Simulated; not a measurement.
The crystal of Ta$_{2}$CS$_{2}$ (P-3m1), relaxed at this level, has 15.49 Å³/atom and no gap on the mesh:

```cif
data_structure
_symmetry_space_group_name_H-M 'P 1'
_symmetry_Int_Tables_number 1
_cell_length_a 3.2534
_cell_length_b 3.2534
_cell_length_c 8.4494
_cell_angle_alpha 90.000
_cell_angle_beta 90.000
_cell_angle_gamma 120.000
_cell_volume 77.45
loop_
_atom_site_label
_atom_site_type_symbol
_atom_site_fract_x
_atom_site_fract_y
_atom_site_fract_z
_atom_site_occupancy
Ta1 Ta 0.66667 0.33333 0.85968 1
Ta2 Ta 0.33333 0.66667 0.14032 1
C1 C 0.00000 0.00000 0.00000 1
S1 S 0.33333 0.66667 0.66758 1
S2 S 0.66667 0.33333 0.33242 1
```

Cells of 15 atoms of this composition were thrown in at random at the volumes given and pushed apart as soft spheres, like charges further apart, which can already order a small cell. Each cell was relaxed without symmetry on coarser meshes and computed once more; the crystal stands on its own mesh of 12×12×4. Theory: DFT PBE+D3(BJ), scalar-relativistic, plane waves, PAW.

Settings: cutoff 420 eV, Γ-centred mesh 6×6×6 on the computed 15-atom cell, Gaussian smearing of 0.10 eV; no spin polarisation. Other cells take the settings in the table.

The relaxation ran on 2×2×2 (shifted) k points with a smearing of 0.1 eV.

Where do the relaxations end?

One draw a row:

```csv
start V/V(crystal),E − E(crystal) (meV/atom),final V/V(crystal),gap on mesh (eV),space group at 0.1 Å,k mesh,P (GPa),largest force (eV/Å)
1.08,886,1.056,0.00,P1,6×5×6,0.0,0.20
1.16,653,0.984,0.00,P1,6×6×6,0.3,0.28
1.25,721,1.004,0.00,P1,6×5×6,0.2,0.31
```

Spin-orbit coupling is left out, which matters for the bands of heavy elements.

Cost: 6 runs of about 36 core-minutes in all (earlier runs that led there not counted), on Intel Xeon Platinum 8259CL (Skylake/Cascade Lake) (shared hosts).